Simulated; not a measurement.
## Telling polymorphs of BaReH₉ apart by Ba-137

Computed with an electronic-structure code: DFT, r2SCAN, plane waves and PAW, scalar-relativistic, 500 eV cutoff. Q(Ba-137) = 236.0 mb, I = 3/2. The cells come from the Materials Project (computed, not necessarily observed phases), with the atoms as given. Forces reach 0.3 eV/Å in them. Spin–orbit coupling is left out, which moves gradients at and beside heavy atoms (Ba, Re) by some per cent and at some sites by far more.

Question: Rank the structures by their largest Ba-137 |C_Q|, smallest first.
A.
BaReH9
```cif
data_BaReH9
_symmetry_space_group_name_H-M 'P6_3/mmc'
_symmetry_Int_Tables_number 194
_cell_length_a 5.2252
_cell_length_b 5.2252
_cell_length_c 9.6905
_cell_angle_alpha 90.000
_cell_angle_beta 90.000
_cell_angle_gamma 120.000
loop_
_atom_site_label
_atom_site_type_symbol
_atom_site_symmetry_multiplicity
_atom_site_Wyckoff_symbol
_atom_site_fract_x
_atom_site_fract_y
_atom_site_fract_z
Ba Ba 2 a 0.0000 0.0000 0.5000
Re Re 2 c 0.6667 0.3333 0.7500
H5 H 12 k 0.5332 0.0664 0.8736
H9 H 6 h 0.2994 0.1497 0.7500
```
B.
BaReH9
```cif
data_BaReH9
_symmetry_space_group_name_H-M 'P2_1/m'
_symmetry_Int_Tables_number 11
_cell_length_a 5.1971
_cell_length_b 9.5165
_cell_length_c 5.2299
_cell_angle_alpha 90.000
_cell_angle_beta 115.847
_cell_angle_gamma 90.000
loop_
_atom_site_label
_atom_site_type_symbol
_atom_site_symmetry_multiplicity
_atom_site_Wyckoff_symbol
_atom_site_fract_x
_atom_site_fract_y
_atom_site_fract_z
Ba Ba 2 a 0.0000 0.5000 0.0000
Re Re 2 e 0.6516 0.2500 0.3944
H5 H 2 e 0.7154 0.2500 0.1005
H7 H 2 e 0.2928 0.2500 0.1749
H9 H 2 e 0.8416 0.2500 0.7476
H11 H 4 f 0.5012 0.3547 0.5563
H15 H 4 f 0.9442 0.3565 0.4909
H19 H 4 f 0.5606 0.4071 0.2296
```
C.
BaReH9
Space group Cmcm (No. 63); a = 5.2075, b = 9.4072, c = 9.3657 Å.

| site | Wyckoff | site symmetry | x | y | z |
| --- | --- | --- | --- | --- | --- |
| Ba | 4a | 2/m.. | 0.0000 | 0.0000 | 0.0000 |
| Re | 4c | m2m | 0.5000 | 0.1841 | 0.2500 |
| H5 | 8f | m.. | 0.5000 | 0.1106 | 0.0853 |
| H9 | 16h | 1 | 0.7432 | 0.2500 | 0.3516 |
| H17 | 8g | ..m | 0.7136 | 0.0451 | 0.2500 |
| H21 | 4c | m2m | 0.5000 | 0.3624 | 0.2500 |

Answer: A (16.8 MHz), C (30.4 MHz), B (45.0 MHz).

Run times: 3 timed runs behind this (inputs of 22 atoms) needed 39 s to 1.7 min of wall time each, on one thread of various Arm Neoverse and Intel Xeon processors. Launch command: `dft run input.yaml --threads 1 --pin off --max-ram 2560MiB --backend cpu --events-out ev --progress --plain --runs-dir out`. The hosts were shared, and the program was a development build.
